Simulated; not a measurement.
Al2Se3: reading a single point

```
Se Al
1.0
     0.00000    6.73727    0.00000
     5.84631   -3.36863    0.00000
     3.78510    0.00000   -6.27465
Se Al
6 4
Direct
  0.75000 0.33340 0.00000
  0.58340 0.33340 0.50000
  0.08330 0.00000 0.00000
  0.91670 0.00000 0.50000
  0.41660 0.66660 0.00000
  0.25000 0.66660 0.50000
  0.45830 0.08320 0.87500
  0.62490 0.08320 0.37500
  0.12500 0.41660 0.87500
  0.29160 0.41660 0.37500
```

Level: PBE, no spin polarisation; 420 eV; 5×5×4 Γ-centred mesh; fermi-dirac occupations (width 0.0136 eV); the program, fixed geometry.

Question: What is the formation energy?

Answer: -0.79 eV an atom against the elements' usual phases (free molecules for gases, crystals otherwise, with no correction for O₂ or N₂), so it is bound against them; other compounds may still compete. Relaxing would lower it.

Question: Is the cell too large or too small?

Answer: The pressure is 3.9 GPa (compression positive), so with the atoms held at these fractions the cell would first expand; the forces are large, so a full relaxation may end otherwise. The principal stresses 2.1, 3.4, 6.1 GPa differ, so its shape would change too.

Question: How is the charge shared?

Answer: Bader charges in e: Al +2.15, Se -1.48 to -1.34. In the mean Al gives up most and Se takes most.

Question: Metal or insulator? Give the gap.

Answer: The gap is 1.52 eV, indirect (the least direct gap found is 1.54 eV). A semilocal functional usually gives too small a gap.

Origin: a database entry at a rescaled volume. Caveats: atoms or cell far from equilibrium.

The run behind this (10 atoms in its input) needed 3.8 min of wall time on one thread (processor not recorded). The program was a development build.
